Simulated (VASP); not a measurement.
# GaAs (P6_3mc) in VASP: notebook

The runs below take GaAs through relaxation of cell and atoms, with PBEsol.

Everything below comes from runs of VASP 6.6.1. Logs are shortened: lines on timing, memory, paths and dates and some standing lists are left out, and cuts for length are marked.

## Step 1: The structure

It takes space group P6_3mc (No. 186, hexagonal). Conventional cell: a = 3.994 Å, b = 3.994 Å, c = 6.586 Å, α = 90.00°, β = 90.00°, γ = 120.00°. Ga (site symmetry 3m) has 4 As at 2.45 to 2.46 Å as nearest neighbours. As (site symmetry 3m) is surrounded by 4 Ga at 2.45 to 2.46 Å.

Measurements of this composition are mostly on another form, of space group No. 216.

## Step 2: Relaxation of cell and atoms, PBEsol

INCAR reads:

```
SYSTEM = GaAs
  ALGO = Normal
  EDIFF = 1E-6
  EDIFFG = -0.01
  ENCUT = 600
  GGA = PS
  IBRION = 2
  ISIF = 3
  ISMEAR = 0
  KPAR = 4
  LASPH = .TRUE.
  LCHARG = .FALSE.
  LREAL = .FALSE.
  LWAVE = .FALSE.
  NELM = 80
  NSW = 90
  PREC = Accurate
  SIGMA = 0.03
```

KPOINTS reads:

```
k-points
0
G
  12 12 5
  0 0 0
```

POSCAR reads:

```
GaAs
1.0
    3.9935904400      0.0000000000      0.0000000000
   -1.9967952200      3.4585507800      0.0000000000
    0.0000000000      0.0000000000      6.5861091900
Ga As
2 2
Direct
    0.3333333300      0.6666666700      0.9999841000
    0.6666666700      0.3333333300      0.4999841000
    0.3333333300      0.6666666700      0.3740159000
    0.6666666700      0.3333333300      0.8740159000
```

Potentials or basis: VASP PAW PBE potentials, release 64 (Ga_d, As).

The run is started by

```
cat potpaw_PBE.64/Ga_d/POTCAR potpaw_PBE.64/As/POTCAR > POTCAR
mpirun -np 4 vasp_std > vasp.out
```

OUTCAR:

```text
SYSTEM = GaAs
   EDIFF = 1E-6
   EDIFFG = -0.01
   ENCUT = 600
   GGA = PS
   IBRION = 2
   ISIF = 3
   ISMEAR = 0
   LASPH = .TRUE.
   LREAL = .FALSE.
   NELM = 80
   NSW = 90
   PREC = Accurate

 ion  position               nearest neighbor table
   1  0.333  0.667  1.000-   4 2.45   4 2.45   4 2.45   3 2.46
   2  0.667  0.333  0.500-   3 2.45   3 2.45   3 2.45   4 2.46
   3  0.333  0.667  0.374-   2 2.45   2 2.45   2 2.45   1 2.46
   4  0.667  0.333  0.874-   1 2.45   1 2.45   1 2.45   2 2.46

  LATTYP: Found a hexagonal cell.
 ALAT       =     3.9935904400
 C/A-ratio  =     1.6491699109

  Lattice vectors:

 A1 = (   3.9935904400,   0.0000000000,   0.0000000000)
 A2 = (  -1.9967952200,   3.4585507800,   0.0000000000)
 A3 = (   0.0000000000,   0.0000000000,   6.5861091900)

Analysis of symmetry for initial positions (statically):
=====================================================================
 Subroutine PRICEL returns:
 Original cell was already a primitive cell.

 Routine SETGRP: Setting up the symmetry group for a
 hexagonal supercell.

 Subroutine GETGRP returns: Found 12 space group operations
 (whereof  6 operations were pure point group operations)
 out of a pool of 24 trial point group operations.

The static configuration has the point symmetry C_3v.
 The point group associated with its full space group is C_6v.

Analysis of symmetry for dynamics (positions and initial velocities):
=====================================================================
 Subroutine PRICEL returns:
 Original cell was already a primitive cell.

 Routine SETGRP: Setting up the symmetry group for a
 hexagonal supercell.

 Subroutine GETGRP returns: Found 12 space group operations
 (whereof  6 operations were pure point group operations)
 out of a pool of 24 trial point group operations.

The dynamic configuration has the point symmetry C_3v.
 The point group associated with its full space group is C_6v.

 Subroutine INISYM returns: Found 12 space group operations
 (whereof  6 operations are pure point group operations),
 and found     1 'primitive' translations

----------------------------------------------------------------------------------------

                                     Primitive cell

  volume of cell :      90.9676

  direct lattice vectors                    reciprocal lattice vectors
[... 96 lines left out ...]
   NFREE  =      1    steps in history (QN), initial steepest desc. (CG)
   ISIF   =      3    stress and relaxation
   ISYM   =      2    0-nonsym 1-usesym 2-fastsym
   POTIM  = 0.5000    time-step for ionic-motion
   TEBEG  =    0.0;   TEEND  =   0.0 temperature during run
   PSTRESS=    0.0 pullay stress
   NELECT =      36.0000    total number of electrons
   NUPDOWN=      -1.0000    fix difference up-down
   EMIN   =  10.00;   EMAX   =-10.00  energy-range for DOS
   EFERMI =   0.00;   METHOD = LEGACY
   ISMEAR =     0;   SIGMA  =   0.03  broadening in eV -4-tet -1-fermi 0-gaus
   EFERMI_NEDOS =   21; number of points for ismear=-14 and -15
   IALGO  =     38    algorithm
   IMIX   =      4    mixing-type and parameters
     AMIX     =   0.40;   BMIX     =  1.00
     AMIX_MAG =   1.60;   BMIX_MAG =  1.00
  volume/ion in A,a.u.               =      22.74       153.47
  Fermi-wavevector in a.u.,A,eV,Ry     =   1.201933  2.271323 19.655549  1.444642
  Thomas-Fermi vector in A             =   2.337728
   LORBIT       =      0    0 simple, 1 ext, 2 COOP (PROOUT), +10 PAW based schemes
   GGA     = PS    functional components
   LHFCALC =     F    Hartree Fock is set to
   AEXX    =    0.0000 exact exchange contribution
   IVDW    =     0    specifies the selected vdW correction
   LEPSILON=     F    determine dielectric tensor
   LRPA    =     F    only Hartree local field effects (RPA)
 conjugate gradient relaxation of ions
 non-spin polarized calculation
 Gauss-broadening in eV      SIGMA  =   0.03
  energy-cutoff  :      600.00
  volume of cell :       90.97
 maximum number of plane-waves:      3060
 NGX is ok and might be reduce to    32
   NGX = 15   NGY = 15   NGZ = 27

--------------------------------------- Ionic step        1  -------------------------------------------

 number of electron      35.9999993 magnetization

 Free energy of the ion-electron system (eV)
  ---------------------------------------------------
  ext. energy  EPLUGINS =         0.00000000
  ---------------------------------------------------
  free energy    TOTEN  =       -18.14105118 eV

  energy without entropy =      -18.14105118  energy(sigma->0) =      -18.14105118

------------------------ aborting loop because EDIFF is reached ----------------------------------------

  FORCE on cell =-STRESS in cart. coord.  units (eV):
  Direction    XX          YY          ZZ          XY          YZ          ZX
  --------------------------------------------------------------------------------------
  -------------------------------------------------------------------------------------
  Total       -0.0865880     -0.0865880     -0.1231523      0.0000000      0.0000000      0.0000000
  in kB       -1.5250421     -1.5250421     -2.1690345      0.0000000      0.0000000      0.0000000
  external PRESSURE =      -1.7397063 kB  Pullay stress =       0.0000000 kB
[... 101 lines left out ...]
--------------------------------------- Ionic step        4  -------------------------------------------

 number of electron      35.9999994 magnetization

 Free energy of the ion-electron system (eV)
  ---------------------------------------------------
  ext. energy  EPLUGINS =         0.00000000
  ---------------------------------------------------
  free energy    TOTEN  =       -18.14116436 eV

  energy without entropy =      -18.14116436  energy(sigma->0) =      -18.14116436

 E-fermi :   4.0181     XC(G=0):  -9.7494

 val. band max:        3.8663089077   @ k =   0.0000   0.0000   0.0000
 cond. band min:       4.2976851492   @ k =   0.0000   0.0000   0.0000
 fundamental gap:      0.4313762415
 Fermi energy:         4.0180951546

 k-point     1 :       0.0000    0.0000    0.0000
  band No.  band energies     occupation
      1     -11.0856      2.00000
      2     -11.0057      2.00000
      3     -11.0026      2.00000
      4     -11.0026      2.00000
      5     -10.9901      2.00000
      6     -10.9901      2.00000
[... 589 lines left out ...]
     21       7.4033      0.00000
     22       8.7675      0.00000

 [... further k-points ...]
[... 5 lines left out ...]
  --------------------------------------------------------------------------------------
  -------------------------------------------------------------------------------------
  Total        0.0335216      0.0335216      0.0391323      0.0000000      0.0000000      0.0000000
  in kB        0.5920612      0.5920612      0.6911597      0.0000000      0.0000000      0.0000000
  external PRESSURE =       0.6250940 kB  Pullay stress =       0.0000000 kB
[... 19 lines left out ...]
  FREE ENERGIE OF THE ION-ELECTRON SYSTEM (eV)
  ---------------------------------------------------
  free  energy   TOTEN  =       -18.1411643626 eV

  energy  without entropy=      -18.1411643626  energy(sigma->0) =      -18.14116436

 reached required accuracy - stopping structural energy minimisation
```

CONTCAR:

```text
GaAs
   1.00000000000000
     3.9903178739076051    0.0000000000000000    0.0000000000000000
    -1.9951589369538025    3.4557166546120754    0.0000000000000000
    -0.0000000000000000    0.0000000000000000    6.5784331285473385
  Ga              As
     2     2
Direct
     0.3333333300000021    0.6666666699999979    0.0000184697504573
     0.6666666699999979    0.3333333300000021    0.5000184697504574
     0.3333333300000021    0.6666666699999979    0.3739815302495450
     0.6666666699999979    0.3333333300000021    0.8739815302495449

  0.00000000E+00  0.00000000E+00  0.00000000E+00
  0.00000000E+00  0.00000000E+00  0.00000000E+00
  0.00000000E+00  0.00000000E+00  0.00000000E+00
  0.00000000E+00  0.00000000E+00  0.00000000E+00
```

Wall time 37 s (4 MPI ranks of Intel Xeon 6975P-C (Granite Rapids), shared host); peak memory 0.31 GiB.

Results:

- Free energy: -18.1412 eV
- Relaxed volume: 22.68 Å³/atom
- Relaxed cell: a = 3.990 Å, b = 3.990 Å, c = 6.578 Å, α = 90.00°, β = 90.00°, γ = 120.00°
- Space group after relaxing (to 0.05 Å): P6_3mc (No. 186)
- Energy gained by relaxing: 0.0 meV/atom
- Ionic steps: 4
- Pressure after relaxing: 0.1 GPa
- Band gap on the k mesh: 0.43 eV, direct

Step by step:
```
step  energy change (eV)  largest force (eV/Å)  pressure (GPa)  volume (Å³)
   1              0.0000                0.0060           -0.17        90.97
   2             -0.0001                0.0022            0.13        90.64
   3             -0.0001                0.0021           -0.08        90.75
   4             -0.0001                0.0007            0.06        90.71
```

Final structure:
```
Ga As
1.0
     3.99032    0.00000    0.00000
    -1.99516    3.45572    0.00000
     0.00000    0.00000    6.57843
Ga As
2 2
Direct
  0.33333 0.66667 0.00002
  0.66667 0.33333 0.50002
  0.33333 0.66667 0.37398
  0.66667 0.33333 0.87398
```

Caveat: the PAW data sets were made with another functional, which shifts forces and pressure a little; an odd mesh through Γ misses points on the zone boundary, where band edges often lie.

## Step 3: Relaxation of cell and atoms, PBEsol

This run uses another cell than the first one, of 22.68 Å³/atom, 0.997 times its volume.

INCAR: that of step 2 with these lines changed.

```diff
@@ -2,4 +2,4 @@
   ALGO = Normal
-  EDIFF = 1E-6
-  EDIFFG = -0.01
+  EDIFF = 1E-7
+  EDIFFG = -0.005
   ENCUT = 600
```

KPOINTS is that of step 2.

POSCAR reads:

```
GaAs                                    
1.0
    3.9903178739      0.0000000000      0.0000000000
   -1.9951589370      3.4557166546      0.0000000000
   -0.0000000000      0.0000000000      6.5784331285
  Ga              As            
     2     2
Direct
     0.3333333300000021    0.6666666699999979    0.0000184697504573
     0.6666666699999979    0.3333333300000021    0.5000184697504574
     0.3333333300000021    0.6666666699999979    0.3739815302495450
     0.6666666699999979    0.3333333300000021    0.8739815302495449
```

Potentials or basis: VASP PAW PBE potentials, release 64 (Ga_d, As).

The run is started by

```
cat potpaw_PBE.64/Ga_d/POTCAR potpaw_PBE.64/As/POTCAR > POTCAR
mpirun -np 4 vasp_std > vasp.out
```

Run time: 18 s. Hardware: 4 MPI ranks of Intel Xeon 6975P-C (Granite Rapids), shared host; peak memory 0.3 GiB.

Results (log left out):

| Property | Result |
| --- | --- |
| Free energy | -18.1411 eV |
| Pressure after relaxing | 0.0 GPa |
| Band gap on the k mesh | 0.43 eV, direct |

Final structure:
```
CELL_PARAMETERS angstrom
3.99032 0.00000 0.00000
-1.99516 3.45572 0.00000
0.00000 0.00000 6.57843
ATOMIC_POSITIONS crystal
Ga 0.33333 0.66667 0.00002
Ga 0.66667 0.33333 0.50002
As 0.33333 0.66667 0.37398
As 0.66667 0.33333 0.87398
```

Levels at points of the mesh, in eV from the valence-band top:
| k point | band 14 | band 15 | band 16 | band 17 | band 18 | band 19 | band 20 | band 21 | band 22 |
| --- | --- | --- | --- | --- | --- | --- | --- | --- | --- |
| (0.00, 0.00, 0.00) | -1.26 | -1.26 | -0.19 | 0.00 | 0.00 | 0.43 | 0.64 | 3.43 | 3.43 |
| (0.50, 0.00, 0.00) | -5.88 | -4.17 | -2.75 | -2.47 | -1.23 | 1.22 | 2.24 | 3.70 | 4.50 |

Caveat: the relaxation stopped at its first step, so nothing moved; the PAW data sets were made with another functional, which shifts forces and pressure a little; an odd mesh through Γ misses points on the zone boundary, where band edges often lie.
